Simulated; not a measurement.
The system is Pt.

```
CELL_PARAMETERS angstrom
-1.58422 1.58422 1.58422
1.58422 -1.58422 1.58422
1.58422 1.58422 -1.58422
ATOMIC_POSITIONS crystal
Pt 0.00000 0.00000 0.00000
```

This isn't the form of Pt at room conditions, which is fcc.

Base run:

- Program: an electronic-structure code
- Functional: PBEsol
- Potentials or basis: all-electron LAPW, scalar-relativistic
- Cutoff: 277 eV
- Density cutoff: 1108 eV
- Basis error allowed: 0.001 eV/atom
- k mesh: 12 × 12 × 12
- Occupations: fermi-dirac, width 0.05 eV
- Spin: no spin polarisation

Its results: pressure -11.2 GPa.

Task: The run is repeated on the same cell with these changes: functional from PBEsol to r2SCAN. What comes out?

Result: Pressure -6.8 GPa.

Not every run made on this cell is shown here.

Timing: of two timed runs behind this, the shorter took 9.2 s of wall time and the longer 14 s, on one thread of Arm Neoverse V2. The hosts were shared, so the times are rough. The program was a development build.
